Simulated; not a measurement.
**LaN under changes of volume**

One of the cells (18.666 Å³/atom); the others are scaled copies at fixed shape and fractional positions:

```
CELL_PARAMETERS angstrom
4.45848 0.00000 0.00000
0.00000 4.45848 0.00000
0.00000 0.00000 3.75611
ATOMIC_POSITIONS crystal
La 0.00000 0.50000 0.73851
La 0.50000 0.00000 0.26149
N 0.00000 0.00000 0.00000
N 0.50000 0.50000 0.00000
```

The cell comes from a database or a generator and needn't be the stable form of this composition.

```yaml
Program: an electronic-structure code
Functional: r2SCAN
Potentials_or_basis: built-in PAW
Cutoff: "500 eV (not typed: the program's choice for these potentials)"
k_mesh: 6 × 6 × 7
Occupations: fermi-dirac, width 0.05 eV
Spin: no spin polarisation
```

```tsv
volume (Å³/atom)	energy over the lowest point (meV/atom)	pressure (GPa)	gap on the mesh (eV)	largest force (eV/Å)
17.546	19.58	6.9	2.01	0.821
17.919	6.86	4.0	2.01	0.534
18.293	0.54	1.4	2.01	0.268
18.666	0.00	-0.9	2.01	0.021
19.039	?	?	?	?
19.413	14.07	-5.0	2.00	0.423
19.786	27.73	-6.7	1.99	0.622
```

Problem. What does the run at 19.039 Å³/atom give?

Solution. Energy over the lowest point 4.68 meV/atom; pressure -3.1 GPa; gap on the mesh 2.00 eV; largest force 0.209 eV/Å.

Worked out: A Birch-Murnaghan fit of order 3 (a polynomial in V^(-2/3)) to the other rows has its minimum at 18.51 Å³/atom with B0 = V·E''(V) = 116 GPa and B' = 4.0 at fixed shape and positions, which overstates the stiffness. It gives 4.67 meV/atom at 19.039 Å³/atom, against the run's 4.68, and -dE/dV = -3.1 GPa, against -3.1. A straight line through the other rows of the gap, of slope -0.157 eV per unit of ln V, gives 2.00 eV, against the run's 2.00.

Energies are extrapolated to zero smearing.

Caveats: the magnetic or orbital state may not be the lowest; odd divisions of the mesh miss points on the zone boundary, where band edges often lie, so the gap on the mesh can be too wide; spin-orbit coupling is left out, which moves the levels of the heavy elements; the PAW data sets come from PBE, with cores solved anew for the run's functional, which leaves a small shift of forces and pressure.

A mesh can miss the band edges.

Timing: 7 timed runs behind this (r2SCAN single point; inputs of 4 atoms) took 8.6 to 12 s of wall time each (median 11 s), on one thread of Intel Xeon at 2.3 GHz. Launch command: `dft run input.yaml --threads 1 --pin off --max-ram 3584MiB --backend cpu --events-out ev --progress --plain --runs-dir out`. The hosts were shared, so the times are rough. The program was a development build.
